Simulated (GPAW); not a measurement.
Crystal: Zn2SeS.

```
Se Zn S
1.0
     3.90929    0.00000    0.00000
     0.00000    3.90929    0.00000
     0.00000    0.00000    5.52212
Se Zn S
1 2 1
Cartesian
  0.0000 0.0000 2.7611
  0.0000 1.9546 1.3084
  1.9546 0.0000 4.2137
  1.9546 1.9546 0.0000
```

The cell comes from a database or a generator and needn't be the stable form of this composition.

Base run:

| Property | Result |
| --- | --- |
| Program | GPAW 26.7.0 |
| Functional | PBEsol |
| Potentials or basis | PAW data sets generated in the run's folder for this functional |
| Cutoff | 600 eV |
| Basis | pw |
| k mesh | 6 × 6 × 4 |
| Occupations | fermi-dirac, width 0.05 eV |
| Spin | no spin polarisation |

Its results: band gap on the k mesh 1.49 eV, direct; pressure -1.2 GPa.

Question: The run is repeated on the same cell with these changes: functional from PBEsol to r2SCAN; potentials or basis from PAW data sets generated in the run's folder for this functional to GPAW PAW data sets (gpaw-data 1.2.1). What comes out?

Answer: Band gap on the k mesh 2.17 eV, direct; pressure -0.4 GPa.

Caveats: the PAW data sets were made with another functional, which shifts forces and pressure a little (some runs).

Not every run made on this cell is shown here.

Wall-clock times with 4 atoms in the input: PBEsol band structure, 3.9 min on one thread of Intel Xeon Platinum 8259CL (Skylake/Cascade Lake); r2SCAN band structure, 8.1 min on one thread of Arm Neoverse V2. This isn't a like-for-like benchmark. The hosts were shared with other jobs.
